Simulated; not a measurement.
Crystal: Zr.

```xyz
1
Lattice="-1.8100 1.8100 1.8100 1.8100 -1.8100 1.8100 1.8100 1.8100 -1.8100" Properties=species:S:1:pos:R:3 pbc="T T T"
Zr    0.0000    0.0000    0.0000
```

This isn't the form of Zr at room conditions, which is hcp.

- Program: an electronic-structure code
- Task: relaxation of cell and atoms
- Functional: PBE
- Dispersion: D3(BJ)
- Potentials or basis: built-in PAW
- Cutoff: 420 eV (not typed: the program's choice for these potentials)
- k mesh: 10 × 10 × 10
- Occupations: fermi-dirac, width 0.05 eV
- Spin: no spin polarisation

At the start: volume 23.72 Å³/atom.

Task: How do energy, volume and symmetry change on relaxing?

Result: It ends after 5 steps and the volume is 21.69 Å³/atom (-8.5 %); space group Im-3m (No. 229, to 0.05 Å).

Step by step:
```
step  energy change (eV)  largest force (eV/Å)  volume (Å³)
   1              0.0000                0.0000        23.72
   2             -0.0243                0.0000        20.42
   3             -0.0478                0.0000        21.85
   4             -0.0481                0.0000        21.69
   5             -0.0479                0.0000        21.69
```

Final structure:
```xyz
1
Lattice="-1.7569 1.7569 1.7569 1.7569 -1.7569 1.7569 1.7569 1.7569 -1.7569" Properties=species:S:1:pos:R:3 pbc="T T T"
Zr    0.0000    0.0000    0.0000
```

Caveat: the plane-wave basis is chosen anew once the cell has moved, so the energies of steps on either side of that aren't comparable; pairwise dispersion overbinds metals, which lowers pressure and volume.

Run time: the PBE+D3(BJ) cell relaxation behind this took 2.3 s of wall time on 2 threads of Arm Neoverse V2, with a peak memory of 0.29 GiB. Command: `dft run input.yaml --threads 2 --pin off --max-ram 5632MiB --backend cpu --events-out ev --progress --plain --runs-dir out`. The host was shared, and the program was a development build.
